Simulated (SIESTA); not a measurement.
# TiAu under changes of volume

One of the cells (17.588 Å³/atom); the others are scaled copies at fixed shape and fractional positions:

```
CELL_PARAMETERS angstrom
2.98648 0.00000 0.00000
-1.49324 2.58636 0.00000
0.00000 0.00000 4.55402
ATOMIC_POSITIONS crystal
Au 0.33333 0.66667 0.50000
Ti 0.00000 0.00000 0.00000
```

Measurements of this composition are mostly on another form, of space group No. 51.

```yaml
Program: SIESTA 5.4.2
Functional: PBEsol
Potentials_or_basis: PseudoDojo 0.4 standard (PBEsol files)
Basis: DZP (energy shift 0.003 Ry; two zetas on semicore shells)
Grid_cutoff: 800 Ry
Energy_shift: 0.003 Ry
k_mesh: 10 × 10 × 6
Occupations: fermi-dirac, width 0.05 eV
Spin: no spin polarisation
```

```csv
volume (Å³/atom),energy over the lowest point (meV/atom),pressure (GPa)
16.533,0.00,1.5
16.884,?,?
17.236,8.02,-4.6
17.588,20.86,-6.9
17.940,38.59,-9.1
18.291,61.00,-11.1
18.643,87.26,-12.7
```

Task: What does the run at 16.884 Å³/atom give?

Result: Energy over the lowest point 0.66 meV/atom; pressure -1.8 GPa.

Worked out: A Birch-Murnaghan fit of order 3 (a polynomial in V^(-2/3)) to the other rows has its minimum at 16.66 Å³/atom with B0 = V·E''(V) = 146 GPa and B' = 4.4 at fixed shape and positions, which overstates the stiffness. It gives 0.86 meV/atom at 16.884 Å³/atom, against the run's 0.66, and -dE/dV = -1.9 GPa, against -1.8.

Energies are extrapolated to zero smearing.

Caveats: short orbitals over semicore shells can move pressures by several GPa; the basis of atomic orbitals isn't converged, which shifts pressures, moduli and gaps.

Cost: 7 timed runs behind this (PBEsol single point; inputs of 2 atoms) took 66 to 88 s of wall time each (median 77 s), on one thread of Arm Neoverse V1. Launch command of the longest: `siesta TiAu.fdf > TiAu.out 2>&1`. The hosts were shared, so the times are rough.
